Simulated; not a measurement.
# In (I4/mmm): a series of runs, part 2 of 2

Earlier steps stand in the parts before.

## Step 5: Single point, LDA, 24.57 Å³/atom (volume scaled by 0.94)

input.yaml reads:

```yaml
crystal:
  lattice:
    - [-1.5922878321, 1.5922878321, 2.4232021571]
    - [1.5922878321, -1.5922878321, 2.4232021571]
    - [1.5922878321, 1.5922878321, -2.4232021571]
  atoms:
    - { symbol: In, position: [0.0, 0.0, 0.0] }
kpoints:
  mp_grid: { grid: [11, 11, 11] }
scf:
  occupations: { method: fermi_dirac, width: 0.05 }
hamiltonian:
  xc: lda
  pseudopotentials: { kind: all_electron, lapw: { basis_error: 0.001 } }
output:
  forces: true
  stress: true
  eigenvalues: true
```

Started as:

```sh
$ dft run input.yaml --threads 1 --pin off --max-ram 3072MiB --backend cpu --events-out ev --progress --plain --runs-dir out
```

Run time: 5.9 s. Hardware: 1 thread of Intel Xeon Platinum 8488C (Sapphire Rapids), shared host; peak memory 0.33 GiB.

The run converged. Its results:

```yaml
Free_energy: -159905.4550 eV
Pressure: 0.1 GPa
Band_gap_on_the_k_mesh: none (metal or under the smearing width)
```

## Step 6: Single point, LDA, 25.10 Å³/atom (volume scaled by 0.96)

Changes to input.yaml since step 5:

```diff
@@ -2,5 +2,5 @@
   lattice:
-    - [-1.5922878321, 1.5922878321, 2.4232021571]
-    - [1.5922878321, -1.5922878321, 2.4232021571]
-    - [1.5922878321, 1.5922878321, -2.4232021571]
+    - [-1.6035014962, 1.6035014962, 2.4402675233]
+    - [1.6035014962, -1.6035014962, 2.4402675233]
+    - [1.6035014962, 1.6035014962, -2.4402675233]
   atoms:
```

Potentials or basis: all-electron LAPW, scalar-relativistic.

Started as:

```sh
$ dft run input.yaml --threads 1 --pin off --max-ram 3072MiB --backend cpu --events-out ev --progress --plain --runs-dir out
```

Wall time 5.9 s (1 thread of Intel Xeon Platinum 8488C (Sapphire Rapids), shared host); peak memory 0.34 GiB.

The run converged. Its results:

```yaml
Free_energy: -159905.4537 eV
Pressure: -0.9 GPa
Band_gap_on_the_k_mesh: none (metal or under the smearing width)
```

## Step 7: Single point, LDA, 25.62 Å³/atom (volume scaled by 0.98)

Changes to input.yaml since step 6:

```diff
@@ -2,5 +2,5 @@
   lattice:
-    - [-1.6035014962, 1.6035014962, 2.4402675233]
-    - [1.6035014962, -1.6035014962, 2.4402675233]
-    - [1.6035014962, 1.6035014962, -2.4402675233]
+    - [-1.6145604767, 1.6145604767, 2.4570974863]
+    - [1.6145604767, -1.6145604767, 2.4570974863]
+    - [1.6145604767, 1.6145604767, -2.4570974863]
   atoms:
```

Started as:

```sh
$ dft run input.yaml --threads 1 --pin off --max-ram 3072MiB --backend cpu --events-out ev --progress --plain --runs-dir out
```

It took 5.9 s on 1 thread of Intel Xeon Platinum 8488C (Sapphire Rapids), shared host; peak memory 0.33 GiB.

Results (log left out):

- Free energy: -159905.4493 eV
- Pressure: -1.8 GPa
- Band gap on the k mesh: none (metal or under the smearing width)

## Step 8: Single point, LDA, 26.14 Å³/atom

Changes to input.yaml since step 7:

```diff
@@ -2,5 +2,5 @@
   lattice:
-    - [-1.6145604767, 1.6145604767, 2.4570974863]
-    - [1.6145604767, -1.6145604767, 2.4570974863]
-    - [1.6145604767, 1.6145604767, -2.4570974863]
+    - [-1.62547, 1.62547, 2.4737]
+    - [1.62547, -1.62547, 2.4737]
+    - [1.62547, 1.62547, -2.4737]
   atoms:
```

Started as:

```sh
$ dft run input.yaml --threads 1 --pin off --max-ram 3072MiB --backend cpu --events-out ev --progress --plain --runs-dir out
```

It took 5.9 s on 1 thread of Intel Xeon Platinum 8488C (Sapphire Rapids), shared host; peak memory 0.34 GiB.

Results (log left out):

| Item | Value |
| --- | --- |
| Free energy | -159905.4423 eV |
| Pressure | -2.5 GPa |
| Band gap on the k mesh | none (metal or under the smearing width) |

## Step 9: Single point, LDA, 26.67 Å³/atom (volume scaled by 1.02)

Changes to input.yaml since step 8:

```diff
@@ -2,5 +2,5 @@
   lattice:
-    - [-1.62547, 1.62547, 2.4737]
-    - [1.62547, -1.62547, 2.4737]
-    - [1.62547, 1.62547, -2.4737]
+    - [-1.6362350157, 1.6362350157, 2.4900825966]
+    - [1.6362350157, -1.6362350157, 2.4900825966]
+    - [1.6362350157, 1.6362350157, -2.4900825966]
   atoms:
```

Potentials or basis: all-electron LAPW, scalar-relativistic.

Started as:

```sh
$ dft run input.yaml --threads 1 --pin off --max-ram 3072MiB --backend cpu --events-out ev --progress --plain --runs-dir out
```

Run time: 5.9 s. Hardware: 1 thread of Intel Xeon Platinum 8488C (Sapphire Rapids), shared host; peak memory 0.33 GiB.

It converged, with:

```yaml
Free_energy: -159905.4329 eV
Pressure: -3.2 GPa
Band_gap_on_the_k_mesh: none (metal or under the smearing width)
```

## Step 10: Single point, LDA, 27.19 Å³/atom (volume scaled by 1.04)

Changes to input.yaml since step 9:

```diff
@@ -2,5 +2,5 @@
   lattice:
-    - [-1.6362350157, 1.6362350157, 2.4900825966]
-    - [1.6362350157, -1.6362350157, 2.4900825966]
-    - [1.6362350157, 1.6362350157, -2.4900825966]
+    - [-1.6468602161, 1.6468602161, 2.5062524172]
+    - [1.6468602161, -1.6468602161, 2.5062524172]
+    - [1.6468602161, 1.6468602161, -2.5062524172]
   atoms:
```

Started as:

```sh
$ dft run input.yaml --threads 1 --pin off --max-ram 3072MiB --backend cpu --events-out ev --progress --plain --runs-dir out
```

Run time: 6.1 s. Hardware: 1 thread of Intel Xeon Platinum 8488C (Sapphire Rapids), shared host; peak memory 0.33 GiB.

It converged, with:

| Quantity | Value |
| --- | --- |
| Free energy | -159905.4215 eV |
| Pressure | -3.8 GPa |
| Band gap on the k mesh | none (metal or under the smearing width) |

## Step 11: Single point, LDA, 27.71 Å³/atom (volume scaled by 1.06)

Changes to input.yaml since step 10:

```diff
@@ -2,5 +2,5 @@
   lattice:
-    - [-1.6468602161, 1.6468602161, 2.5062524172]
-    - [1.6468602161, -1.6468602161, 2.5062524172]
-    - [1.6468602161, 1.6468602161, -2.5062524172]
+    - [-1.6573500545, 1.6573500545, 2.5222162388]
+    - [1.6573500545, -1.6573500545, 2.5222162388]
+    - [1.6573500545, 1.6573500545, -2.5222162388]
   atoms:
```

Started as:

```sh
$ dft run input.yaml --threads 1 --pin off --max-ram 3072MiB --backend cpu --events-out ev --progress --plain --runs-dir out
```

It took 5.3 s on 1 thread of Intel Xeon Platinum 8488C (Sapphire Rapids), shared host; peak memory 0.33 GiB.

It converged, with:

| Property | Result |
| --- | --- |
| Free energy | -159905.4084 eV |
| Pressure | -4.3 GPa |
| Band gap on the k mesh | none (metal or under the smearing width) |

## Step 12: Equation of state, LDA

Potentials or basis: all-electron LAPW, scalar-relativistic.

This step only gathers the single runs of the series.

What came out:

```
Equilibrium volume                        : 24.62 Å³/atom (rough: see the caveat)
Bulk modulus at fixed shape and positions : 49 GPa (rough)
```

Energy against volume, from the lowest point:
| volume (Å³/atom) | energy (meV/atom) |
| --- | --- |
| 24.575 | 0.00 |
| 25.098 | 1.35 |
| 25.621 | 5.73 |
| 26.144 | 12.75 |
| 26.666 | 22.10 |
| 27.189 | 33.49 |
| 27.712 | 46.67 |

Caveat: the minimum lies near or beyond the end of the volumes run; the cell was scaled at fixed shape and fractional positions, which overstates the stiffness of a crystal with free parameters, most of all of layers and chains.

## Step 13: Overview

| task | level | cutoff (eV) | pressure (GPa) |
| --- | --- | --- | --- |
| band structure | PBE | 179 | 2.0 |
| band structure | LDA | 179 | -2.5 |
| band structure | PBEsol | 179 | -0.9 |
| equation of state | LDA | - | - |

Alike in all rows: potentials or basis all-electron LAPW, scalar-relativistic; no spin polarisation; cell as given; k mesh 11 × 11 × 11; smearing fermi-dirac 0.05 eV; basis error allowed 0.001 eV/atom.

The pressure there spans -2.5 GPa (LDA) to 2.0 GPa (PBE); a positive pressure means that this level wants a larger cell, a negative one a smaller.

Caveats: spin-orbit coupling is left out, which moves the levels of the heavy elements (some runs); the minimum lies near or beyond the end of the volumes run (some runs); the cell was scaled at fixed shape and fractional positions, which overstates the stiffness of a crystal with free parameters, most of all of layers and chains (some runs).

Compare energies only between runs with the same functional and basis.
